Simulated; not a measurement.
Input and command of a plane-wave DFT calculation:

```yaml
crystal:
  lattice:
    - [1.500843248, 0.8665122532, 5.76671378]
    - [-1.500843248, 0.8665122532, 5.76671378]
    - [0.0, -1.7330245065, 5.76671378]
  atoms:
    - { symbol: Al, position: [0.80706128, 0.80706128, 0.80706128] }
    - { symbol: Al, position: [0.30673961, 0.30673961, 0.30673961] }
    - { symbol: O, position: [0.97182741, 0.97182741, 0.97182741] }
    - { symbol: O, position: [0.3716836769, 0.3716836769, 0.4582375597] }
    - { symbol: O, position: [0.19349481, 0.19349481, 0.19349481] }
basis:
  ecutwfc: 300.0
kpoints:
  mp_grid: { grid: [12, 12, 12] }
hamiltonian:
  xc: lda
scf:
  occupations: { method: gaussian, width: 0.05 }
output:
  forces: true
  stress: true
  eigenvalues: true
```

```bash
dft run input.yaml --threads 1 --pin off --max-ram 2560MiB --backend cpu --events-out ev --progress --plain --runs-dir out
```

Processor: Intel(R) Xeon(R) Processor @ 2.70GHz, 1 thread, on a host shared with other jobs.

Problem. How long does it run, and how much memory does it take?

Solution. About 29 s on 1 thread of Intel(R) Xeon(R) Processor @ 2.70GHz, on a shared host, peak memory 0.52 GiB. It solves 17 bands at 476 k points (the mesh reduced by the symmetry that the task leaves, which can be less than the crystal's) with about 539 plane waves, in 6 SCF iterations.
